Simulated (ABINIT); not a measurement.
# Ti2Co (Fd-3m) in ABINIT: a series of runs

Runs on Ti2Co. Level: PBE. Tasks: single point.

All numbers are computed with ABINIT 10.8.3 (patched build); they aren't measurements. Logs are shortened: lines on timing, memory, paths and dates and some standing lists are left out, and cuts for length are marked. The log counts tension as positive stress, the text compression.

## 1. The structure

It takes space group Fd-3m (No. 227, cubic). Conventional cell: a = 6.730 Å, b = 6.730 Å, c = 6.730 Å, α = 90.00°, β = 90.00°, γ = 90.00°. Co (site symmetry -43m) is surrounded by 12 Ti at 2.79 Å and 4 Co at 2.91 Å. Ti (site symmetry -3m) has 6 Ti at 2.38 Å as nearest neighbours.

## 2. Single point, PBE, collinear spin, ferromagnetic start

run.abi

```
# Pseudopotentials
pp_dirpath "./"
pseudos "Co.upf, Ti.upf"

# Structure
acell 3*1.0 Angstrom
rprim
     0.0000000000     3.3650000000     3.3650000000
     3.3650000000     0.0000000000     3.3650000000
     3.3650000000     3.3650000000     0.0000000000
ntypat 2
znucl 27 22
natom 6
typat 1 1 2 2 2 2
xred
     0.7500000000     0.7500000000     0.7500000000
     0.5000000000     0.5000000000     0.5000000000
     0.1250000000     0.6250000000     0.1250000000
     0.1250000000     0.1250000000     0.6250000000
     0.6250000000     0.1250000000     0.1250000000
     0.1250000000     0.1250000000     0.1250000000

# Plane-wave basis
ecut 1306.146540 eV

# k points
kptopt 1
ngkpt 5 5 5
nshiftk 1
shiftk 0.0 0.0 0.0

# Exchange and correlation
ixc 11

# Bands and occupations
nband 52
occopt 3
tsmear 0.05 eV

# Spin
nsppol 2
spinat
     0.0000000000     0.0000000000     2.0000000000
     0.0000000000     0.0000000000     2.0000000000
     0.0000000000     0.0000000000     1.0000000000
     0.0000000000     0.0000000000     1.0000000000
     0.0000000000     0.0000000000     1.0000000000
     0.0000000000     0.0000000000     1.0000000000

# SCF cycle
nstep 100
tolvrs 1.0e-10

# Output
iomode 3
prtwf 0
prteig 0
prtebands 0
enunit 2
prtden 1
prtvha 1
prtvclmb 1
prtpot 1
```

Potentials or basis: PseudoDojo NC SR PBE v0.4.1 standard.

On the command line:

```
$ mpirun --bind-to none -np 4 abinit run.abi > log 2>&1
```

run.abo:

```text
.Version 10.8.3 of ABINIT
 Symmetries : space group Fd -3 m (#227); Bravais cF (face-center cubic)
================================================================================
 Values of the parameters that define the memory need of the present run
     intxc =       0    ionmov =       0      iscf =       7    lmnmax =       6
     lnmax =       6     mgfft =      60  mpssoang =       3    mqgrid =    3001
     natom =       6  nloc_mem =       1    nspden =       2   nspinor =       1
    nsppol =       2      nsym =      48    n1xccc =    2501    ntypat =       2
    occopt =       3   xclevel =       2
       mpw =        8198          nfft =      216000          nkpt =          10
================================================================================
================================================================================

--------------------------------------------------------------------------------
------------- Echo of variables that govern the present computation ------------
--------------------------------------------------------------------------------
 -outvars: echo values of preprocessed input variables --------
            acell      1.8897261259E+00  1.8897261259E+00  1.8897261259E+00 Bohr
              amu      5.89332000E+01  4.78800000E+01
             ecut      4.80000000E+01 Hartree
           enunit           2
              ixc          11
         kptrlatt        5    0    0      0    5    0      0    0    5
          kptrlen      4.49644140E+01
            natom           6
            nband          52
            ngfft          60      60      60
             nkpt          10
           nspden           2
           nsppol           2
            nstep         100
             nsym          48
           ntypat           2
           occopt           3
        prtebands           0
           prteig           0
           prtpot           1
         prtvclmb           1
           prtvha           1
            prtwf           0
            rprim      0.0000000000E+00  3.3650000000E+00  3.3650000000E+00
                       3.3650000000E+00  0.0000000000E+00  3.3650000000E+00
                       3.3650000000E+00  3.3650000000E+00  0.0000000000E+00
          spgroup         227
           spinat      0.0000000000E+00  0.0000000000E+00  2.0000000000E+00
                       0.0000000000E+00  0.0000000000E+00  2.0000000000E+00
                       0.0000000000E+00  0.0000000000E+00  1.0000000000E+00
                       0.0000000000E+00  0.0000000000E+00  1.0000000000E+00
                       0.0000000000E+00  0.0000000000E+00  1.0000000000E+00
                       0.0000000000E+00  0.0000000000E+00  1.0000000000E+00
           tolvrs      1.00000000E-10
           tsmear      1.83746611E-03 Hartree
            typat      1  1  2  2  2  2
           xangst      5.0475000000E+00  5.0475000000E+00  5.0475000000E+00
                       3.3650000000E+00  3.3650000000E+00  3.3650000000E+00
                       2.5237500000E+00  8.4125000000E-01  2.5237500000E+00
                       2.5237500000E+00  2.5237500000E+00  8.4125000000E-01
                       8.4125000000E-01  2.5237500000E+00  2.5237500000E+00
                       8.4125000000E-01  8.4125000000E-01  8.4125000000E-01
            xcart      9.5383926205E+00  9.5383926205E+00  9.5383926205E+00
                       6.3589284137E+00  6.3589284137E+00  6.3589284137E+00
                       4.7691963103E+00  1.5897321034E+00  4.7691963103E+00
                       4.7691963103E+00  4.7691963103E+00  1.5897321034E+00
                       1.5897321034E+00  4.7691963103E+00  4.7691963103E+00
                       1.5897321034E+00  1.5897321034E+00  1.5897321034E+00
             xred      7.5000000000E-01  7.5000000000E-01  7.5000000000E-01
                       5.0000000000E-01  5.0000000000E-01  5.0000000000E-01
                       1.2500000000E-01  6.2500000000E-01  1.2500000000E-01
                       1.2500000000E-01  1.2500000000E-01  6.2500000000E-01
                       6.2500000000E-01  1.2500000000E-01  1.2500000000E-01
                       1.2500000000E-01  1.2500000000E-01  1.2500000000E-01
            znucl       27.00000   22.00000

================================================================================

 chkinp: Checking input parameters for consistency.

================================================================================
== DATASET  1 ==================================================================

--- !DatasetInfo
iteration_state: {dtset: 1, }
dimensions: {natom: 6, nkpt: 10, mband: 52, nsppol: 2, nspinor: 1, nspden: 2, mpw: 8198, }
cutoff_energies: {ecut:  48.0, pawecutdg:  -1.0, }
electrons: {nelect:   8.20000000E+01, charge:   0.00000000E+00, occopt:   3.00000000E+00, tsmear:   1.83746611E-03, }
meta: {optdriver: 0, ionmov: 0, optcell: 0, iscf: 7, paral_kgb: 0, }
...

 Exchange-correlation functional for the present dataset will be:
  GGA: Perdew-Burke-Ernzerhof functional - ixc=11
[... 153 lines left out ...]
    2      0.00000000000000    -0.00000000000000    -0.00000000000000
    3     -0.00000000000000     0.00000000000000    -0.00000000000000
    4     -0.00000000000000     0.00000000000000    -0.00000000000000
    5     -0.00000000000000     0.00000000000000    -0.00000000000000
    6     -0.00000000000000     0.00000000000000    -0.00000000000000
 frms,max,avg= 1.4342667E-29 4.3226497E-29   0.000E+00  0.000E+00  0.000E+00 h/b

 cartesian forces (eV/Angstrom) at end:
    1     -0.00000000000000     0.00000000000000     0.00000000000000
    2      0.00000000000000    -0.00000000000000    -0.00000000000000
    3     -0.00000000000000     0.00000000000000    -0.00000000000000
    4     -0.00000000000000     0.00000000000000    -0.00000000000000
    5     -0.00000000000000     0.00000000000000    -0.00000000000000
    6     -0.00000000000000     0.00000000000000    -0.00000000000000
 frms,max,avg= 7.3752961E-28 2.2227958E-27   0.000E+00  0.000E+00  0.000E+00 e/A
 length scales=  1.889726125908  1.889726125908  1.889726125908 bohr
              =  1.000000000000  1.000000000000  1.000000000000 angstroms
 Fermi (or HOMO) energy (hartree) =   0.45348   Average Vxc (hartree)=  -0.48323
 Magnetization (Bohr magneton)=  1.62576586E+00
 Total spin up =  4.18128829E+01   Total spin down =  4.01871171E+01
 Eigenvalues (hartree) for nkpt=  10  k points, SPIN UP:
 kpt#   1, nband= 52, wtk=  0.00800, kpt=  0.0000  0.0000  0.0000 (reduced coord)
  -3.03561   -3.03546   -1.68622   -1.68622   -1.68622   -1.68565   -1.68565   -1.68565
  -1.61635   -1.58995   -1.58995   -1.58995   -0.81153   -0.75810   -0.75810   -0.75810
  -0.74077   -0.74077   -0.70138   -0.70138   -0.70138   -0.69329   -0.69329   -0.69329
   0.21188    0.29168    0.35136    0.35136    0.35136    0.36640    0.36640    0.36640
   0.38642    0.38642    0.40094    0.40094    0.40094    0.40591    0.40591    0.44572
   0.44572    0.44572    0.44717    0.44717    0.59913    0.59915    0.59942    0.60909
   0.61220    0.61384    0.61964    0.62219
      occupation numbers for kpt#   1
   1.00000    1.00000    1.00000    1.00000    1.00000    1.00000    1.00000    1.00000
   1.00000    1.00000    1.00000    1.00000    1.00000    1.00000    1.00000    1.00000
   1.00000    1.00000    1.00000    1.00000    1.00000    1.00000    1.00000    1.00000
   1.00000    1.00000    1.00000    1.00000    1.00000    1.00000    1.00000    1.00000
   1.00000    1.00000    1.00000    1.00000    1.00000    1.00000    1.00000    0.98553
   0.98553    0.98553    0.96866    0.96866    0.00000    0.00000    0.00000    0.00000
   0.00000    0.00000    0.00000    0.00000
 prteigrs : prtvol=0 or 1, do not print more k-points.

 Eigenvalues (hartree) for nkpt=  10  k points, SPIN DOWN:
 kpt#   1, nband= 52, wtk=  0.00800, kpt=  0.0000  0.0000  0.0000 (reduced coord)
  -3.01043   -3.01029   -1.65955   -1.65955   -1.65955   -1.65896   -1.65896   -1.65896
  -1.61318   -1.58690   -1.58690   -1.58690   -0.80660   -0.75498   -0.75498   -0.75498
  -0.73831   -0.73831   -0.69917   -0.69917   -0.69917   -0.68940   -0.68940   -0.68940
   0.21148    0.29520    0.36068    0.36068    0.36068    0.36973    0.36973    0.36973
   0.40459    0.40459    0.42001    0.42001    0.42428    0.42428    0.42428    0.46179
   0.46179    0.46379    0.46379    0.46379    0.59875    0.59875    0.59878    0.61108
   0.61131    0.61648    0.62674    0.62786
      occupation numbers for kpt#   1
   1.00000    1.00000    1.00000    1.00000    1.00000    1.00000    1.00000    1.00000
   1.00000    1.00000    1.00000    1.00000    1.00000    1.00000    1.00000    1.00000
   1.00000    1.00000    1.00000    1.00000    1.00000    1.00000    1.00000    1.00000
   1.00000    1.00000    1.00000    1.00000    1.00000    1.00000    1.00000    1.00000
   1.00000    1.00000    1.00000    1.00000    1.00000    1.00000    1.00000    0.01073
   0.01073    0.00364    0.00364    0.00364    0.00000    0.00000    0.00000    0.00000
   0.00000    0.00000    0.00000    0.00000
 prteigrs : prtvol=0 or 1, do not print more k-points.

 Fermi (or HOMO) energy (eV) =  12.33976   Average Vxc (eV)= -13.14938
 Eigenvalues (   eV  ) for nkpt=  10  k points, SPIN UP:
 kpt#   1, nband= 52, wtk=  0.00800, kpt=  0.0000  0.0000  0.0000 (reduced coord)
 -82.60307  -82.59919  -45.88432  -45.88432  -45.88432  -45.86885  -45.86885  -45.86885
 -43.98312  -43.26467  -43.26467  -43.26467  -22.08276  -20.62901  -20.62901  -20.62901
 -20.15745  -20.15745  -19.08543  -19.08543  -19.08543  -18.86545  -18.86545  -18.86545
   5.76547    7.93696    9.56103    9.56103    9.56103    9.97035    9.97035    9.97035
  10.51515   10.51515   10.91020   10.91020   10.91020   11.04530   11.04530   12.12872
  12.12872   12.12872   12.16821   12.16821   16.30326   16.30364   16.31108   16.57421
  16.65868   16.70341   16.86138   16.93063
 prteigrs : prtvol=0 or 1, do not print more k-points.

 Eigenvalues (   eV  ) for nkpt=  10  k points, SPIN DOWN:
 kpt#   1, nband= 52, wtk=  0.00800, kpt=  0.0000  0.0000  0.0000 (reduced coord)
 -81.91804  -81.91407  -45.15855  -45.15855  -45.15855  -45.14256  -45.14256  -45.14256
 -43.89674  -43.18171  -43.18171  -43.18171  -21.94871  -20.54418  -20.54418  -20.54418
 -20.09030  -20.09030  -19.02550  -19.02550  -19.02550  -18.75966  -18.75966  -18.75966
   5.75454    8.03275    9.81461    9.81461    9.81461   10.06082   10.06082   10.06082
  11.00950   11.00950   11.42901   11.42901   11.54531   11.54531   11.54531   12.56596
  12.56596   12.62031   12.62031   12.62031   16.29270   16.29293   16.29371   16.62845
  16.63457   16.77537   17.05440   17.08504
 prteigrs : prtvol=0 or 1, do not print more k-points.

--- !EnergyTerms
iteration_state     : {dtset: 1, }
comment             : Components of total free energy in Hartree
kinetic             :  2.31554883450141E+02
hartree             :  1.26947379949917E+02
xc                  : -9.14582318850417E+01
Ewald energy        : -3.72814765608643E+02
psp_core            :  1.53422443087295E+01
local_psp           : -4.17207015925693E+02
non_local_psp       : -3.57275953271388E+01
internal            : -5.43363101037729E+02
'-kT*entropy'       : -2.74807141770467E-03
total_energy        : -5.43365849109146E+02
total_energy_eV     : -1.47857379929844E+04
band_energy         : -4.91531780190876E+01
...

 Cartesian components of stress tensor (hartree/bohr^3)
  sigma(1 1)= -8.15920726E-04  sigma(3 2)=  0.00000000E+00
  sigma(2 2)= -8.15920726E-04  sigma(3 1)=  0.00000000E+00
  sigma(3 3)= -8.15920726E-04  sigma(2 1)=  0.00000000E+00

-Cartesian components of stress tensor (GPa)         [Pressure=  2.4005E+01 GPa]
- sigma(1 1)= -2.40052165E+01  sigma(3 2)=  0.00000000E+00
- sigma(2 2)= -2.40052165E+01  sigma(3 1)=  0.00000000E+00
- sigma(3 3)= -2.40052165E+01  sigma(2 1)=  0.00000000E+00

== END DATASET(S) ==============================================================
================================================================================

 -outvars: echo values of variables after computation  --------
            acell      1.8897261259E+00  1.8897261259E+00  1.8897261259E+00 Bohr
           etotal     -5.4336584911E+02
            fcart     -2.5583028824E-29  5.2930404464E-30  1.4114774524E-29
                       4.3226496979E-29 -2.6465202232E-29 -7.0573872619E-30
                      -4.4108670387E-30  5.2930404464E-30 -1.7643468155E-30
                      -4.4108670387E-30  5.2930404464E-30 -1.7643468155E-30
                      -4.4108670387E-30  5.2930404464E-30 -1.7643468155E-30
                      -4.4108670387E-30  5.2930404464E-30 -1.7643468155E-30
            rprim      0.0000000000E+00  3.3650000000E+00  3.3650000000E+00
                       3.3650000000E+00  0.0000000000E+00  3.3650000000E+00
                       3.3650000000E+00  3.3650000000E+00  0.0000000000E+00
           strten     -8.1592072610E-04 -8.1592072610E-04 -8.1592072610E-04
                       0.0000000000E+00  0.0000000000E+00  0.0000000000E+00
           xangst      5.0475000000E+00  5.0475000000E+00  5.0475000000E+00
                       3.3650000000E+00  3.3650000000E+00  3.3650000000E+00
                       2.5237500000E+00  8.4125000000E-01  2.5237500000E+00
                       2.5237500000E+00  2.5237500000E+00  8.4125000000E-01
                       8.4125000000E-01  2.5237500000E+00  2.5237500000E+00
                       8.4125000000E-01  8.4125000000E-01  8.4125000000E-01
             xred      7.5000000000E-01  7.5000000000E-01  7.5000000000E-01
                       5.0000000000E-01  5.0000000000E-01  5.0000000000E-01
                       1.2500000000E-01  6.2500000000E-01  1.2500000000E-01
                       1.2500000000E-01  1.2500000000E-01  6.2500000000E-01
                       6.2500000000E-01  1.2500000000E-01  1.2500000000E-01
                       1.2500000000E-01  1.2500000000E-01  1.2500000000E-01
 Calculation completed.
```

It took 5 min on 4 MPI ranks of Arm Neoverse V2, shared host; peak memory 0.8 GiB.

What came out:

```
Free energy                                           : -14785.7380 eV
Pressure                                              : 24.0 GPa
Band gap on the k mesh                                : none (metal or under the smearing width)
Net moment                                            : 1.63 μB per cell
Site moments                                          : Co +0.68; Ti +0.08 μB
Valence electrons inside the program's atomic spheres : Co 15.17; Ti 9.85
```

Caveat: small starting moments can end in a higher magnetic state in this program.

## 3. Single point, PBE, collinear spin, ferromagnetic start

run.abi: that of step 2 with these lines changed.

```diff
@@ -23,3 +23,3 @@
 # Plane-wave basis
-ecut 1306.146540 eV
+ecut 1414.992085 eV
```

Potentials or basis: PseudoDojo NC SR PBE v0.4 stringent.

On the command line:

```
$ mpirun --bind-to none -np 4 abinit run.abi > log 2>&1
```

It took 5.3 min on 4 MPI ranks of Arm Neoverse V2, shared host; peak memory 0.84 GiB.

Results (log left out):

```yaml
Free_energy: -14839.2375 eV
Pressure: 23.9 GPa
Band_gap_on_the_k_mesh: none (metal or under the smearing width)
Net_moment: 1.59 μB per cell
Site_moments: Co +0.64; Ti +0.08 μB
Valence_electrons_inside_the_program's_atomic_spheres: Co 15.17; Ti 9.84
```

Levels at points of the mesh, in eV from the Fermi level:
Spin up:
```tsv
k point	band 39	band 40	band 41	band 42	band 43	band 44	band 45	band 46
(0.00, 0.00, 0.00)	-1.27	-0.19	-0.19	-0.19	-0.16	-0.16	3.96	3.97
```
Spin down:
| k point | band 37 | band 38 | band 39 | band 40 | band 41 | band 42 | band 43 | band 44 |
| --- | --- | --- | --- | --- | --- | --- | --- | --- |
| (0.00, 0.00, 0.00) | -0.80 | -0.80 | -0.80 | 0.23 | 0.23 | 0.28 | 0.28 | 0.28 |

Caveat: small starting moments can end in a higher magnetic state in this program.

(Part 1 of 2 ends here.)
